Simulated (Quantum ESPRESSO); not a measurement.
Write the native input for Quantum ESPRESSO 7.5 that does the following.

* Task: band structure
* Functional: PBE
* Potentials or basis: PseudoDojo 0.4 FR PBE standard
* Cutoff: 1143 eV
* Density cutoff: 4572 eV
* k mesh: 10 × 10 × 7
* Occupations: fermi-dirac, width 0.05 eV
* Spin: spin-orbit coupling, no magnetisation
* Mixing beta: 0.5
* Most SCF iterations: 120
* SCF threshold: 4e-10 Ry

The system is TiSi.

```xyz
2
Lattice="1.8162 -2.1176 0.0000 1.8162 2.1176 0.0000 0.0000 0.0000 3.8039" Properties=species:S:1:pos:R:3 pbc="T T T"
Ti    1.8162    0.0000    0.0000
Si    0.0000    0.0000    1.9020
```

The cell comes from a database or a generator and needn't be the stable form of this composition.

One way to write it, as run:

pw.in

```
&CONTROL
  calculation = 'scf'
  prefix = 'pwscf'
  outdir = './tmp'
  pseudo_dir = './pseudo'
  tprnfor = .true.
  tstress = .true.
  disk_io = 'low'
/
&SYSTEM
  ibrav = 0
  nat = 2
  ntyp = 2
  ecutwfc = 84
  nbnd = 28
  occupations = 'smearing'
  smearing = 'fd'
  degauss = 0.00367493
  noncolin = .true.
  lspinorb = .true.
/
&ELECTRONS
  conv_thr = 4d-10
  electron_maxstep = 120
  mixing_beta = 0.5
/
ATOMIC_SPECIES
Ti    47.8670 Ti.upf
Si    28.0850 Si.upf
CELL_PARAMETERS angstrom
   1.8161780000   -2.1176240000    0.0000000000
   1.8161780000    2.1176240000    0.0000000000
   0.0000000000    0.0000000000    3.8039340000
ATOMIC_POSITIONS angstrom
Ti     1.8161780000    0.0000000000    0.0000000000
Si     0.0000000000    0.0000000000    1.9019670000
K_POINTS automatic
10 10 7 0 0 0
```

bands.in

```
&CONTROL
  calculation = 'bands'
  prefix = 'pwscf'
  outdir = './tmp'
  pseudo_dir = './pseudo'
  disk_io = 'low'
  verbosity = 'high'
/
&SYSTEM
  ibrav = 0
  nat = 2
  ntyp = 2
  ecutwfc = 84
  nbnd = 28
  occupations = 'smearing'
  smearing = 'fd'
  degauss = 0.00367493
  noncolin = .true.
  lspinorb = .true.
/
&ELECTRONS
  conv_thr = 1d-08
  electron_maxstep = 120
  mixing_beta = 0.5
  diago_full_acc = .true.
/
ATOMIC_SPECIES
Ti    47.8670 Ti.upf
Si    28.0850 Si.upf
CELL_PARAMETERS angstrom
   1.8161780000   -2.1176240000    0.0000000000
   1.8161780000    2.1176240000    0.0000000000
   0.0000000000    0.0000000000    3.8039340000
ATOMIC_POSITIONS angstrom
Ti     1.8161780000    0.0000000000    0.0000000000
Si     0.0000000000    0.0000000000    1.9019670000
K_POINTS crystal
60
 0.0000000000  0.0000000000  0.0000000000 1
 0.0619843472  0.0619843472  0.0000000000 1
 0.1239686944  0.1239686944  0.0000000000 1
 0.1859530416  0.1859530416  0.0000000000 1
 0.2479373888  0.2479373888  0.0000000000 1
 0.3099217360  0.3099217360  0.0000000000 1
 0.3719060831  0.3719060831  0.0000000000 1
 0.4338904303  0.4338904303  0.0000000000 1
 0.3254178228  0.4504178228  0.0000000000 1
 0.2169452152  0.4669452152  0.0000000000 1
 0.1084726076  0.4834726076  0.0000000000 1
 0.0000000000  0.5000000000  0.0000000000 1
 0.0000000000  0.5000000000  0.1666666667 1
 0.0000000000  0.5000000000  0.3333333333 1
 0.0000000000  0.5000000000  0.5000000000 1
 0.1084726076  0.4834726076  0.5000000000 1
 0.2169452152  0.4669452152  0.5000000000 1
 0.3254178228  0.4504178228  0.5000000000 1
 0.4338904303  0.4338904303  0.5000000000 1
 0.3796541265  0.3796541265  0.5000000000 1
 0.3254178228  0.3254178228  0.5000000000 1
 0.2711815190  0.2711815190  0.5000000000 1
 0.2169452152  0.2169452152  0.5000000000 1
 0.1627089114  0.1627089114  0.5000000000 1
 0.1084726076  0.1084726076  0.5000000000 1
 0.0542363038  0.0542363038  0.5000000000 1
 0.0000000000  0.0000000000  0.5000000000 1
 0.0000000000  0.0000000000  0.3750000000 1
 0.0000000000  0.0000000000  0.2500000000 1
 0.0000000000  0.0000000000  0.1250000000 1
 0.0000000000  0.0000000000  0.0000000000 1
-0.0625000000  0.0625000000  0.0000000000 1
-0.1250000000  0.1250000000  0.0000000000 1
-0.1875000000  0.1875000000  0.0000000000 1
-0.2500000000  0.2500000000  0.0000000000 1
-0.3125000000  0.3125000000  0.0000000000 1
-0.3750000000  0.3750000000  0.0000000000 1
-0.4375000000  0.4375000000  0.0000000000 1
-0.5000000000  0.5000000000  0.0000000000 1
-0.4338904303  0.5661095697  0.0000000000 1
-0.4338904303  0.5661095697  0.1250000000 1
-0.4338904303  0.5661095697  0.2500000000 1
-0.4338904303  0.5661095697  0.3750000000 1
-0.4338904303  0.5661095697  0.5000000000 1
-0.5000000000  0.5000000000  0.5000000000 1
-0.5000000000  0.5000000000  0.4000000000 1
-0.5000000000  0.5000000000  0.3000000000 1
-0.5000000000  0.5000000000  0.2000000000 1
-0.5000000000  0.5000000000  0.1000000000 1
-0.5000000000  0.5000000000  0.0000000000 1
 0.0000000000  0.0000000000  0.5000000000 1
-0.0555555556  0.0555555556  0.5000000000 1
-0.1111111111  0.1111111111  0.5000000000 1
-0.1666666667  0.1666666667  0.5000000000 1
-0.2222222222  0.2222222222  0.5000000000 1
-0.2777777778  0.2777777778  0.5000000000 1
-0.3333333333  0.3333333333  0.5000000000 1
-0.3888888889  0.3888888889  0.5000000000 1
-0.4444444444  0.4444444444  0.5000000000 1
-0.5000000000  0.5000000000  0.5000000000 1
```

Potentials or basis: PseudoDojo 0.4 FR PBE standard.

Run with:

```console
$ OMP_NUM_THREADS=1 pw.x -in pw.in > pw.out
$ OMP_NUM_THREADS=1 pw.x -in bands.in > bands.out
```

It gave:

| Property | Result |
| --- | --- |
| Pressure | 0.1 GPa |
| Band gap on the k mesh | none (metal or under the smearing width) |

It took 4.1 min on 1 thread of Arm Neoverse V2 (shared host), peak memory 0.35 GiB.
